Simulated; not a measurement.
Crystal: YSb.

```xyz
2
Lattice="0.0000 3.0950 3.0950 3.0950 0.0000 3.0950 3.0950 3.0950 0.0000" Properties=species:S:1:pos:R:3 pbc="T T T"
Sb    0.0000    0.0000    0.0000
Y     3.0950    3.0950    3.0950
```

| Item | Value |
| --- | --- |
| Program | unnamed code |
| Task | relaxation of cell and atoms |
| Functional | PBEsol |
| Dispersion | D3(BJ) |
| Potentials or basis | built-in PAW |
| Cutoff | 420 eV (not typed: the program's choice for these potentials) |
| k mesh | 8 × 8 × 8 |
| Occupations | fermi-dirac, width 0.05 eV |
| Spin | no spin polarisation |

At the start: volume 29.65 Å³/atom.

Problem. Where does the relaxation end?

Solution. It ends after 5 steps and the volume is 27.51 Å³/atom (-7.2 %); space group Fm-3m (No. 225, to 0.05 Å).

The path:
```tsv
step	energy change (eV)	largest force (eV/Å)	volume (Å³)
1	0.0000	0.0000	59.29
2	-0.0226	0.0000	51.85
3	-0.0653	0.0000	55.35
4	-0.0658	0.0000	55.03
5	-0.0653	0.0000	55.03
```

Final structure:
```
CELL_PARAMETERS angstrom
0.00000 3.01889 3.01889
3.01889 0.00000 3.01889
3.01889 3.01889 0.00000
ATOMIC_POSITIONS crystal
Sb 0.00000 0.00000 0.00000
Y 0.50000 0.50000 0.50000
```

Caveat: the plane-wave basis is chosen anew once the cell has moved, so the energies of steps on either side of that aren't comparable; the PAW data sets come from PBE, with cores solved anew for the run's functional, which leaves a small shift of forces and pressure.

Timing: the PBEsol+D3(BJ) cell relaxation behind this (2 atoms in its input) took 1.6 s of wall time on 2 threads of AMD EPYC 9R45 (Zen 5), with a peak memory of 0.4 GiB. The command was `dft run input.yaml --threads 2 --pin off --max-ram 5632MiB --backend cpu --events-out ev --progress --plain --runs-dir out`. The host was shared, and the program was a development build.
